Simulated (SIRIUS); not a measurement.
Here is a SIRIUS 7.12.0 calculation.

Contents of sirius.json:

```json
{
  "control": {
    "processing_unit": "cpu",
    "verbosity": 2,
    "num_bands_to_print": 24,
    "print_forces": true,
    "print_stress": true
  },
  "parameters": {
    "electronic_structure_method": "pseudopotential",
    "xc_functionals": ["XC_GGA_X_PBE_SOL", "XC_GGA_C_PBE_SOL"],
    "gk_cutoff": 9.2,
    "pw_cutoff": 18.4,
    "ngridk": [10, 10, 6],
    "shiftk": [0, 0, 0],
    "smearing": "fermi_dirac",
    "smearing_width": 0.0018374661,
    "num_bands": 24,
    "num_mag_dims": 0,
    "num_dft_iter": 100,
    "energy_tol": 1e-08,
    "density_tol": 1e-06
  },
  "iterative_solver": {
    "type": "davidson",
    "min_tolerance": 1e-10
  },
  "mixer": {
    "type": "anderson",
    "beta": 0.7,
    "max_history": 8
  },
  "settings": {
    "tol_ne": 1e-10,
    "pseudo_grid_cutoff": 6.5
  },
  "unit_cell": {
    "lattice_vectors": [
      [5.643621580574, 0.0, 0.0],
      [-2.821810790287, 4.887519658087, 0.0],
      [0.0, 0.0, 8.605846786616]
    ],
    "atom_coordinate_units": "lattice",
    "atom_types": ["Au", "Ti"],
    "atom_files": {
      "Ti": "Ti.json",
      "Au": "Au.json"
    },
    "atoms": {
      "Au": [
        [0.320638, 0.657225, 0.503852]
      ],
      "Ti": [
        [0.014523, 0.013419, -0.006051]
      ]
    }
  }
}
```

Potentials or basis: PseudoDojo 0.4.1 PBEsol standard (scalar relativistic).

The run is started by

```bash
$ upf_to_json Ti.upf
$ upf_to_json Au.upf
$ OMP_NUM_THREADS=1 sirius.scf --input=sirius.json --output=out.json --task=0
```

Task: What does it give for the pressure?

Result: -7.2 GPa.

Task: What does it give for the band gap on the k mesh?

Result: None (metal or under the smearing width).

Task: Predict the largest force.

Result: 0.276 eV/Å.

Forces in eV/Å, atoms in the order of the input:
```
Au   0.091  0.128 -0.228
Ti  -0.091 -0.128  0.228
```

Spin-orbit coupling is left out, which matters for the levels of Au.

Timing: the PBEsol single point behind this (2 atoms in its input) needed 5.2 min of wall time on one thread of Intel Xeon 6975P-C (Granite Rapids). The host was shared, so the time is rough.
